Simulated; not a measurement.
**MgTl under compression and expansion**

```yaml
crystal:
  lattice:
    - [3.63500, 0.00000, 0.00000]
    - [0.00000, 3.63500, 0.00000]
    - [0.00000, 0.00000, 3.63500]
  atoms:
    - { symbol: Mg, position: [0.00000, 0.00000, 0.00000] }
    - { symbol: Tl, position: [0.50000, 0.50000, 0.50000] }
```

The cell is COD entry 1523145, as deposited and not checked against the literature; nothing was relaxed. It is an old determination, and later ones may differ.

No spin–orbit coupling, which matters for the heavy atoms here.

Methods: DFT, PBE, all-electron LAPW, scalar-relativistic; DFT, PBE, PAW with the program's default frozen-core files, scalar-relativistic.

For LAPW: a Γ-centred 9×9×9 k mesh, Fermi–Dirac smearing of 0.05 eV, basis error target 0.5 meV/atom, no spin polarisation. PAW takes a cutoff of 420 eV at this cell. The runs share mesh, smearing and spin set-up. Plane-wave (PAW) pressures include the program's estimate of the Pulay term.

The cell above is scaled evenly, with fractional coordinates and shape held.

```tsv
V/V(cell)	V (Å³/atom)	P, LAPW (GPa)	P, PAW (GPa)
0.9500	22.814	3.93	3.94
0.9750	23.415	2.64	2.64
1.0000	24.015	1.51	1.52
1.0250	24.615	0.53	0.54
1.0500	25.216	-0.32	-0.32
```

Task: What do Birch–Murnaghan fits to the pressures give?

Result: LAPW: V0 = 24.98 Å³/atom, B0 = 35 GPa, B0′ = 4.7; PAW: V0 = 24.98 Å³/atom, B0 = 35 GPa, B0′ = 4.7.

PAW's V0 lies 0.00 % from the all-electron value and its B0 0.1 %. Symmetry fixes shape and coordinates here, so this is the relaxed modulus.

Timing: 10 timed runs behind this (inputs of 2 atoms) needed 3.1 to 17 s of wall time each (median 8.3 s), on one thread (processor not recorded). The program was a development build.
